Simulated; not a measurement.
Geometry optimisation: input, command and trajectory.

```yaml
crystal:
  lattice:
    - [-3.323, 3.323, 2.7125]
    - [3.323, -3.323, 2.7125]
    - [3.323, 3.323, -2.7125]
  atoms:
    - { symbol: Mn, position: [0.75, 0.75, 0.0], spin: 3.86 }
    - { symbol: Mn, position: [0.25, 0.25, 0.0], spin: 3.86 }
    - { symbol: Sn, position: [0.159, 0.659, 0.818] }
    - { symbol: Sn, position: [0.659, 0.841, 0.5] }
    - { symbol: Sn, position: [0.841, 0.341, 0.182] }
    - { symbol: Sn, position: [0.341, 0.159, 0.5] }
basis:
  ecutwfc: 500
kpoints:
  mp_grid: { grid: [4, 4, 4] }
hamiltonian:
  xc: r2scan
scf:
  occupations: { method: gaussian, width: 0.1 }
  lower_state_search: "off"
output:
  forces: true
  stress: true
  eigenvalues: true
  populations: true
magnetization:
  spin_polarized: true
relax:
  adjacent_minimum: "off"
  f_tol: 0.04
  max_steps: 70
  cell: { stress_tol: 0.4 }
```

```bash
dft run input.yaml --threads 1 --pin off --max-ram 3072MiB --backend cpu --events-out ev --progress --plain --runs-dir out
```

The calculation used DFT r2SCAN, scalar-relativistic, plane waves, PAW.

Of 5 frames 5 are shown, positions in Å and forces in eV/Å; the SCF threshold varies from step to step. Steps run on the plane waves of an earlier cell, with a Pulay correction in the pressure. The basis is chosen afresh for the last frame, the zero of the energies, and at times for earlier ones too; energy and pressure step there, also at an unchanged geometry.

```xyz
6
Lattice="-3.3230 3.3230 2.7125 3.3230 -3.3230 2.7125 3.3230 3.3230 -2.7125" Properties=species:S:1:pos:R:3:forces:R:3 pbc="T T T" step=1 free_energy_over_end_meV_per_atom=19.72 pressure_GPa=4.38
Mn    0.0000    0.0000    4.0687    0.0000    0.0000    0.0000
Mn    0.0000    0.0000    1.3562    0.0000    0.0000    0.0000
Sn    4.3797    1.0567    0.0000    0.1329    0.1329    0.0000
Sn    2.2663    1.0567    2.7125   -0.1329    0.1329    0.0000
Sn   -1.0567    2.2663    2.7125   -0.1329   -0.1329    0.0000
Sn    1.0567    2.2663    0.0000    0.1329   -0.1329    0.0000
6
Lattice="-3.4247 3.4247 2.8253 3.4247 -3.4247 2.8253 3.4247 3.4247 -2.8253" Properties=species:S:1:pos:R:3:forces:R:3 pbc="T T T" step=2 free_energy_over_end_meV_per_atom=9.96 pressure_GPa=-1.96
Mn    0.0000    0.0000    4.2379    0.0000    0.0000    0.0000
Mn    0.0000    0.0000    1.4126    0.0000    0.0000    0.0000
Sn    4.5815    1.1567    0.0000   -0.1311   -0.1311    0.0000
Sn    2.2680    1.1567    2.8253    0.1311   -0.1311    0.0000
Sn   -1.1567    2.2680    2.8253    0.1311    0.1311    0.0000
Sn    1.1567    2.2680    0.0000   -0.1311    0.1311    0.0000
6
Lattice="-3.3853 3.3853 2.7953 3.3853 -3.3853 2.7953 3.3853 3.3853 -2.7953" Properties=species:S:1:pos:R:3:forces:R:3 pbc="T T T" step=3 free_energy_over_end_meV_per_atom=1.03 pressure_GPa=-0.11
Mn    0.0000    0.0000    4.1930    0.0000    0.0000    0.0000
Mn    0.0000    0.0000    1.3977    0.0000    0.0000    0.0000
Sn    4.4995    1.1142    0.0000   -0.0627   -0.0627    0.0000
Sn    2.2711    1.1142    2.7953    0.0627   -0.0627    0.0000
Sn   -1.1142    2.2711    2.7953    0.0627    0.0627    0.0000
Sn    1.1142    2.2711    0.0000   -0.0627    0.0627    0.0000
6
Lattice="-3.3793 3.3793 2.8030 3.3793 -3.3793 2.8030 3.3793 3.3793 -2.8030" Properties=species:S:1:pos:R:3:forces:R:3 pbc="T T T" step=4 free_energy_over_end_meV_per_atom=0.33 pressure_GPa=-0.17
Mn    0.0000    0.0000    4.2045    0.0000    0.0000    0.0000
Mn    0.0000    0.0000    1.4015    0.0000    0.0000    0.0000
Sn    4.4738    1.0945    0.0000    0.0138    0.0138    0.0000
Sn    2.2848    1.0945    2.8030   -0.0138    0.0138    0.0000
Sn   -1.0945    2.2848    2.8030   -0.0138   -0.0138    0.0000
Sn    1.0945    2.2848    0.0000    0.0138   -0.0138    0.0000
6
Lattice="-3.3793 3.3793 2.8030 3.3793 -3.3793 2.8030 3.3793 3.3793 -2.8030" Properties=species:S:1:pos:R:3:forces:R:3 pbc="T T T" step=5 free_energy_over_end_meV_per_atom=0.00 pressure_GPa=-0.16
Mn    0.0000    0.0000    4.2045    0.0000    0.0000    0.0000
Mn    0.0000    0.0000    1.4015    0.0000    0.0000    0.0000
Sn    4.4738    1.0945    0.0000    0.0138    0.0138    0.0000
Sn    2.2848    1.0945    2.8030   -0.0138    0.0138    0.0000
Sn   -1.0945    2.2848    2.8030   -0.0138   -0.0138    0.0000
Sn    1.0945    2.2848    0.0000    0.0138   -0.0138    0.0000
```

It took 3.6 min on 1 thread of Arm Neoverse V2, with other jobs on the host, peak memory 0.95 GiB.

The state reached may not be the lowest one. The k mesh is coarse. Only parallel moments were tried here.